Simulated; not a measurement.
**Calculated with an electronic-structure code: SrAl$_{2}$H$_{2}$, settings compared**

The input file (plane waves):

```yaml
crystal:
  lattice:
    - [2.275734, 3.941682, 0.0]
    - [-2.275734, 3.941682, 0.0]
    - [0.0, 0.0, 4.748702]
  atoms:
    - { symbol: H, position: [0.3333, 0.3334, 0.0976] }
    - { symbol: H, position: [0.6667, 0.6666, 0.9024] }
    - { symbol: Al, position: [0.3333, 0.3334, 0.4589] }
    - { symbol: Al, position: [0.6667, 0.6666, 0.5411] }
    - { symbol: Sr, position: [0.0, 0.0, 0.0] }
  symmetry: { tolerance: 0.0003 }
kpoints:
  mp_grid: { grid: [5, 5, 4], shift: [0, 0, 0] }
magnetization:
  spin_polarized: false
scf:
  occupations: { method: fermi_dirac }
hamiltonian:
  pseudopotentials: { kind: paw }
  xc: pbe
basis:
  ecutwfc: 420
output:
  forces: true
  stress: true
  eigenvalues: true
```

Launch command:

```bash
dft run input.yaml --threads 1 --pin off --max-ram 2560MiB --backend cpu --events-out ev --progress --plain --runs-dir out
```

Origin of the cell: a database entry, scaled a little.

The smearing width isn't typed, so it takes its default of 0.1 eV.

Output of this run (shortened):

```
SCF iter   1: F=—  HF=-4652.455442 eV  Δρ=1.33e-3  dr2=2.63e-3
SCF iter   2: F=—  HF=-4652.456084 eV  Δρ=8.89e-4  dr2=1.20e-3
SCF iter   3: F=—  HF=-4652.456024 eV  Δρ=2.46e-4  dr2=1.24e-4
SCF iter   4: F=—  HF=-4652.456002 eV  Δρ=1.46e-4  dr2=3.32e-5
SCF iter   5: F=—  HF=-4652.456058 eV  Δρ=1.88e-5  dr2=4.29e-7
SCF iter   6: F=-4652.456058 eV  HF=-4652.456058 eV  Δρ=5.31e-6  dr2=1.34e-8
SCF 1 converged in 6 iterations: F = -4652.456058 eV  dr2 = 1.34e-8
SCF converged after 6 iterations
Free energy (F): -4652.456058 eV
Harris-Foulkes:  -4652.456058 eV  (|F-HF|=2.38e-9)
Internal energy: -4652.441755 eV  (E = F + TS)
E sigma→0 (E₀):  -4652.448906 eV
Entropy (-TS):   -0.014303 eV (-2.861 meV/atom)
Fermi energy:    6.231680 eV
--- Per-component energies (eV) ---
  E_band       = -105.254009
  E_kinetic    = 315.173407
  E_local      = -736.283565  (includes V_loc(G=0)·N_el)
  E_nonlocal   = 225.599333
  E_hartree    = 190.610734
  E_xc         = -269.471973
  E_vxc        = -241.492744  (∫ρ·V_xc dr)
  E_paw        = -3630.697984  (= ΣΔE_a)
  E_vpaw       = -49.468715  (= ΣTr[D̂ρ^β])
  E_aug_tail   = -0.002353  (compensation charges beyond the density's cutoff)
  E_ewald      = -747.369354
  E_smearing   = -0.014303  (= −TS)
  Σ components = -4652.456058   (vs F -4652.456058, Δ=0.00e0)
--- Forces (eV/Å), atoms counted from 1 ---
  atom   1  H     -0.000000    -0.000000    -0.017354
  atom   2  H      0.000000     0.000000     0.017354
  atom   3  Al     0.000000     0.000000     0.076962
  atom   4  Al    -0.000000    -0.000000    -0.076962
  atom   5  Sr    -0.000000    -0.000000     0.000000
  max |Σ_I F_I| component: 0.0 eV/Å
--- Stress (GPa, compression-positive) ---
       -0.702994      -0.000000      -0.000000
       -0.000000      -0.702994       0.000000
       -0.000000      -0.000000      -0.523588
  P = ⅓ Tr σ = -0.6432 GPa (-6.432 kbar)
```

The same input was run again with these changes:

1. `scf.occupations.width` default → 0.1; `basis.xc_grid` default → 3
2. `hamiltonian.xc` pbe → revpbe
3. `basis.xc_grid` default → 1; `kpoints.mp_grid.shift` [0, 0, 0] → [0.5, 0.5, 0.5]
4. `scf.max_iter` default → 3

| run | end | SCF iterations | P (GPa) | max force component (eV/Å) | moment (μB) | ΔE(σ→0) (meV/atom) |
| --- | --- | --- | --- | --- | --- | --- |
| base | converged | 6 | -0.64 | 0.077 | – | 0 |
| 1 | converged | 6 | -0.64 | 0.077 | – | 0.00 |
| 2 | converged | 6 | 0.55 | 0.074 | – | – |
| 3 | converged | 6 | -0.55 | 0.090 | – | -6.73 |
| 4 | SCF not converged | 3 | – | – | – | – |

Energies are compared only where functional, datasets, charge and starting cell are the same.

Caveats of the base run: the k mesh is coarse if the cell is a metal.

Run 2: forces of this functional can be a tenth off on datasets made under PBE.
Run 3: the k mesh keeps only part of the crystal's symmetry.

The base run ran for 1.2 s on 1 thread of Arm Neoverse V2, with other jobs on the host, peak memory 0.3 GiB, from the program's own first density.
